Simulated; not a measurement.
## From PBE to HSE06 in 7 crystals (computed)

Plane waves and PAW to 420 eV, scalar-relativistic (no spin–orbit coupling). Both gaps are read on the same mesh at the same geometry.

| compound | space group | volume (Å³/atom) | k-mesh |
| --- | --- | --- | --- |
| BN | P6_3mc | 5.85 | 6×6×4 |
| KBiTe2 | R-3m | 38.03 | 4×4×4 |
| Li2S | Fm-3m | 15.50 | 4×4×4 |
| LuF3 | P-3m1 | 13.26 | 4×4×4 |
| NaF | Fm-3m | 12.54 | 6×6×6 |
| PbF4 | I4/mmm | 14.48 | 4×4×4 |
| ThNF | R-3m | 15.90 | 4×4×4 |

PBE gaps: BN 5.18 eV, KBiTe2 1.16 eV, Li2S 3.39 eV, LuF3 6.91 eV, NaF 6.27 eV, PbF4 1.97 eV, ThNF 2.66 eV.

Problem. Order them by the HSE06 gap, smallest first.
A. NaF
B. PbF4
C. ThNF
D. KBiTe2
E. LuF3
F. Li2S
G. BN

Solution. D (1.67 eV), B (3.67 eV), C (3.91 eV), F (4.34 eV), G (6.51 eV), A (8.43 eV), E (9.53 eV).

Problem. By how much does each gap open?

Solution. 
```csv
compound,PBE gap (eV),HSE06 gap (eV),opening (eV)
BN,5.18,6.51,+1.32
KBiTe2,1.16,1.67,+0.52
Li2S,3.39,4.34,+0.95
LuF3,6.91,9.53,+2.63
NaF,6.27,8.43,+2.16
PbF4,1.97,3.67,+1.70
ThNF,2.66,3.91,+1.25
```

The gap opens by 0.5 to 2.6 eV: a shift that differs too much between compounds to be replaced by one constant. The gaps are read on the meshes given, which may miss a band edge. Crystals without a gap in PBE, and runs in doubt, are left out.

Caveats: its cell was relaxed in this study, without a dispersion term (ThNF); the cell was built on a prototype listed for this compound, which may not be its ambient form (PbF4); the structure is a database's computed cell or a hypothetical one, not a measured crystal (KBiTe2); the structure was taken from the Materials Project database, whose cells are computed, and wasn't matched to a measured crystal (LuF3, ThNF).

Wall-clock times with 2 to 6 atoms in the input: PBE single point (7 runs), 0.29 to 3.7 s each; HSE06 single point (7 runs), 3.5 to 78 s each. They ran on 4 to 8 threads of various Arm Neoverse processors. Launch command of the longest: `dft run input.yaml --threads 4 --pin off --max-ram 6144MiB --backend cpu --events-out ev --progress --plain --runs-dir out`. This isn't a like-for-like benchmark. The hosts were shared, and the program was a development build.
